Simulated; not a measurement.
**YVO4: further runs on the relaxed cell**

The task here is to estimate one member of a computed series from the others.

Method: DFT PBE, scalar-relativistic, plane waves, PAW.

2 further runs of the same task are left out: 2 set aside as unsound or not needed.

## The starting structure

It takes space group I4_1/amd (No. 141, tetragonal). The conventional cell has a = 7.189 Å, b = 7.189 Å, c = 6.313 Å, α = 90.00°, β = 90.00°, γ = 90.00°. Around Y (site symmetry -4m2) lie 8 O at 2.32 to 2.45 Å. V (site symmetry -4m2) is surrounded by 4 O at 1.72 Å. Around O (site symmetry m) lie 1 V at 1.72 Å and 2 Y at 2.32 to 2.45 Å.

As a file:

```
Y V O
1.0
    -3.59448    3.59448    3.15652
     3.59448   -3.59448    3.15652
     3.59448    3.59448   -3.15652
Y V O
2 2 8
Cartesian
  0.0000 0.0000 0.0000
  0.0000 3.5945 1.5783
  0.0000 0.0000 3.1565
  3.5945 0.0000 1.5783
  0.0000 1.3231 2.0593
  2.2713 0.0000 0.4810
  3.5945 2.2713 -1.0972
  4.9176 0.0000 0.4810
  3.5945 -1.3231 2.6755
  2.2713 3.5945 1.0972
  3.5945 1.3231 2.6755
  1.3231 0.0000 4.2538
```

It is the result of an earlier relaxation at this level (volume 13.59 Å³/atom; gap on the mesh: 2.90 eV).

Set-up of the first run:

Contents of input.yaml:

```yaml
crystal:
  lattice:
    - [-3.5581653758, 3.5581653758, 3.1246329272]
    - [3.5581653758, -3.5581653758, 3.1246329272]
    - [3.5581653758, 3.5581653758, -3.1246329272]
  atoms:
    - { symbol: "Y", position: [0.0, 0.0, 0.0] }
    - { symbol: "Y", position: [0.75, 0.25, 0.5] }
    - { symbol: V, position: [0.5, 0.5, 0.0] }
    - { symbol: V, position: [0.25, 0.75, 0.5] }
    - { symbol: O, position: [0.5102464242, 0.3261958109, 0.1840506133] }
    - { symbol: O, position: [0.0761958109, 0.3921451976, 0.3159493867] }
    - { symbol: O, position: [0.1421451976, 0.3261958109, 0.8159493867] }
    - { symbol: O, position: [0.0761958109, 0.7602464242, 0.6840506133] }
    - { symbol: O, position: [0.2397535758, 0.9238041891, 0.3159493867] }
    - { symbol: O, position: [0.6738041891, 0.4897535758, 0.8159493867] }
    - { symbol: O, position: [0.6078548024, 0.9238041891, 0.6840506133] }
    - { symbol: O, position: [0.6738041891, 0.8578548024, 0.1840506133] }
basis:
  ecutwfc: 420
kpoints:
  mp_grid: { grid: [6, 6, 6] }
hamiltonian:
  xc: pbe
scf:
  occupations: { method: gaussian, width: 0.02 }
output:
  forces: true
  stress: true
  eigenvalues: true
relax:
  adjacent_minimum: "off"
  f_tol: 0.01
  max_steps: 30
  cell: { stress_tol: 0.1, fix: [volume] }
```

Launch:

```
dft run input.yaml --threads 4 --pin off --max-ram 10240MiB --backend cpu --events-out ev --progress --plain --runs-dir out
```

Among the steps run: The cell scaled to 0.97 of its volume; Volume × 1.03; Volume × 0.94; Point at V/V0 = 1.06; Point at V/V0 = 0.91; Volume × 1.10; The cell scaled to 0.88 of its volume.

One of the session's tables, all rows but one given; the rest of the session is left out.

It belongs to the step «Energy against volume». 

| volume (Å³/atom) | energy above the lowest point (meV/atom) | pressure (GPa) | gap on the mesh (eV) |
| --- | --- | --- | --- |
| 11.963 | 98.7 | 21.98 | 3.05 |
| 12.371 | 52.0 | 14.95 | 3.00 |
| 12.779 | 21.7 | 9.05 | 2.96 |
| 13.187 | ? | ? | ? |
| 13.594 | 0.0 | 0.02 | 2.90 |
| 14.002 | 4.3 | -3.30 | 2.89 |
| 14.410 | 16.2 | -5.97 | 2.88 |
| 14.954 | 41.1 | -8.59 | 2.87 |

**Question.** Estimate the row for volume (Å³/atom) = 13.187.

Worked estimate for «energy above the lowest point (meV/atom)». A straight line through the neighbours (12.779, 21.7) and (13.594, 0.0) gives 21.7 + (0.0 − 21.7) × (13.187 − 12.779) / (13.594 − 12.779) = 10.8; a parabola fitted to 4 rows on both sides gives 5.1.

As computed: energy above the lowest point (meV/atom): 5.1; pressure (GPa): 4.13; gap on the mesh (eV): 2.93. In «energy above the lowest point (meV/atom)» the line misses by +5.7 and the parabola by 0.0.

Wall times with 12 atoms in the input, where recorded: PBE fixed-volume relaxation (7 runs), 13 to 22 s each; PBE cell relaxation, 17 s. They ran on 4 threads of Intel Xeon Platinum 8488C (Sapphire Rapids). The times give a sense of scale, and aren't a controlled comparison. The hosts were shared with other jobs. The program was a development build.
